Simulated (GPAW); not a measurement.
Input of a GPAW 26.7.0 run:

run.py

```python
from ase import Atoms
from ase.dft.bandgap import bandgap
from ase.io import write
from ase.units import GPa
from gpaw import GPAW, PW, setup_paths

setup_paths.insert(0, '.')

atoms = Atoms(['Nb', 'Zr', 'N', 'C'],
              cell=[[1.6140109774, 0.9318496723, 5.3024088658],
                    [-1.6140109774, 0.9318496723, 5.3024088658],
                    [0.0, -1.8636993446, 5.3024088658]],
              scaled_positions=[[0.253222, 0.253222, 0.253222],
                                [0.747649, 0.747649, 0.747649],
                                [0.502405, 0.502405, 0.502405],
                                [0.996724, 0.996724, 0.996724]],
              pbc=True)

calc = GPAW(mode=PW(600),
            xc='PBEsol',
            kpts={'size': (8, 8, 8), 'gamma': True},
            occupations={'name': 'fermi-dirac', 'width': 0.05},
            nbands=33,
            maxiter=120,
            txt='gpaw.txt')
atoms.calc = calc
energy = atoms.get_potential_energy()
forces = atoms.get_forces()
stress = atoms.get_stress()
calc.write('gs.gpw')
write('result.traj', atoms)
print(f'Energy: {energy:.6f} eV')
print('Forces (eV/A):')
print(forces.round(4))
print('Stress (GPa):', (stress / GPa).round(3))
print('Fermi level:', round(calc.get_fermi_level(), 4), 'eV')
print(f'Gap: {bandgap(calc)[0]:.4f} eV, direct: {bandgap(calc, direct=True)[0]:.4f} eV')
```

Potentials or basis: PAW data sets generated in the run's folder for this functional, pw.

The run is started by

```sh
$ gpaw-setup -f PBEsol C N Nb Zr
$ OMP_NUM_THREADS=1 python run.py
```

What does it give for the pressure?

-14.9 GPa.

Predict the largest force.

0.077 eV/Å.

Stress tensor (GPa, compression positive):
```
-14.89   0.00   0.00
  0.00 -14.89   0.00
  0.00   0.00 -15.05
```

Caveat: the cutoff is short for stress and forces, so pressures can be off by a GPa or more; the program warned that so skewed a cell can give wrong results.

A run of the PBEsol single point behind this (4 atoms in its input) took 1.8 min on one thread of Arm Neoverse V2. The host was shared, so the time is rough.
